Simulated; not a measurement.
Crystal: RbFe2As2.

```
Rb As Fe
1.0
    -1.81906    1.81906    7.71132
     1.81906   -1.81906    7.71132
     1.81906    1.81906   -7.71132
Rb As Fe
1 2 2
Direct
  0.00000 0.00000 0.00000
  0.65047 0.65047 0.00000
  0.34953 0.34953 0.00000
  0.25000 0.75000 0.50000
  0.75000 0.25000 0.50000
```

The cell is a database's computed one.

Base run:

* Program: an electronic-structure code
* Functional: PBE
* Potentials or basis: built-in PAW
* Cutoff: 420 eV (not typed: the program's choice for these potentials)
* k mesh: 10 × 10 × 10
* Occupations: fermi-dirac, width 0.05 eV
* Spin: no spin polarisation

Its results: band gap on the k mesh none (metal or under the smearing width); pressure -1.5 GPa; largest force 1.185 eV/Å.

**Question.** After a change of settings the same cell gave: band gap on the k mesh none (metal or under the smearing width); pressure 0.1 GPa; net moment 2.31 μB per cell; site moments Rb -0.01; As -0.08; Fe +1.29 μB; largest force 0.463 eV/Å. Which change was it?
A. functional from PBE to PBEsol; spin from no spin polarisation to collinear spin, ferromagnetic start
B. spin from no spin polarisation to collinear spin, ferrimagnetic start
C. functional from PBE to LDA; spin from no spin polarisation to collinear spin, ferromagnetic start
D. functional from PBE to r2SCAN; cutoff from 420 eV (not typed: the program's choice for these potentials) to 500 eV (not typed: the program's choice for these potentials); spin from no spin polarisation to collinear spin, ferromagnetic start

**Answer.** B.

Caveats: forces of over 1 eV/Å show positions far from the minimum, so gaps and moduli don't describe the material at rest (some runs); the starting moments weren't kept (some runs).

Run times: 8 timed runs behind this (inputs of 5 atoms) took 14 s to 5.2 min of wall time each (median 2.1 min), on 2 threads of Arm Neoverse V1 or Intel Xeon Platinum 8259CL (Skylake/Cascade Lake). Launch command: `dft run input.yaml --threads 2 --pin off --max-ram 5632MiB --backend cpu --events-out ev --progress --plain --runs-dir out`. The hosts were shared, so the times are rough. The program was a development build.
